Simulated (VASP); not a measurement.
The system is CdCu2GeSe4.

```xyz
8
Lattice="-2.8741 2.8741 5.5267 2.8741 -2.8741 5.5267 2.8741 2.8741 -5.5267" Properties=species:S:1:pos:R:3 pbc="T T T"
Cd    0.0000    0.0000    0.0000
Cu    2.8741    0.0000    2.7633
Cu    0.0000    2.8741    2.7633
Ge    0.0000    0.0000    5.5267
Se    1.5549    1.5549    1.4778
Se   -1.3192    1.3192    4.0488
Se    1.3192    1.3192    7.0045
Se    1.3192   -1.3192    4.0488
```

| Item | Value |
| --- | --- |
| Program | VASP 6.6.1 |
| Task | relaxation of cell and atoms |
| Functional | LDA |
| Potentials or basis | VASP PAW LDA potentials, release 64 (Cd, Cu, Ge_d, Se) |
| Cutoff | 600 eV |
| k mesh | 10 × 10 × 10 |
| Occupations | methfessel-paxton, width 0.1 eV |
| Spin | no spin polarisation |

At the start: pressure -2.3 GPa; volume 22.83 Å³/atom.

Q: Where does the relaxation end?

A: Over 8 steps the energy falls by 12.5 meV/atom and the volume is 22.00 Å³/atom (-3.6 %); space group I-42m (No. 121, to 0.05 Å).

The path:
| step | energy change (eV) | largest force (eV/Å) | pressure (GPa) | volume (Å³) |
| --- | --- | --- | --- | --- |
| 1 | 0.0000 | 0.4954 | -2.28 | 182.61 |
| 2 | -0.0795 | 0.3147 | 0.83 | 174.17 |
| 3 | -0.0800 | 0.3282 | 0.62 | 174.71 |
| 4 | -0.0985 | 0.0885 | 0.24 | 175.43 |
| 5 | -0.1001 | 0.0032 | 0.10 | 175.71 |
| 6 | -0.1002 | 0.0035 | 0.08 | 175.73 |
| 7 | -0.1003 | 0.0038 | -0.05 | 176.02 |
| 8 | -0.1003 | 0.0023 | 0.01 | 175.98 |

Final structure:
```xyz
8
Lattice="-2.8343 2.8343 5.4765 2.8343 -2.8343 5.4765 2.8343 2.8343 -5.4765" Properties=species:S:1:pos:R:3 pbc="T T T"
Cd    2.8343    2.8343   -5.4765
Cu    2.8343    0.0000    2.7383
Cu    0.0000    2.8343    2.7383
Ge    2.8343    2.8343    0.0000
Se    1.5125    1.5125    1.5042
Se   -1.3218    1.3218    3.9723
Se    1.3218    1.3218    6.9808
Se    1.3218   -1.3218    3.9723
```

Caveat: the run has no spin polarisation.

The LDA cell relaxation behind this (8 atoms in its input) needed 33 min of wall time on 4 MPI ranks of AMD EPYC 7R43 (Zen 3). Command: `mpirun -np 4 vasp_std > vasp.out`. The host was shared, so the time is rough.
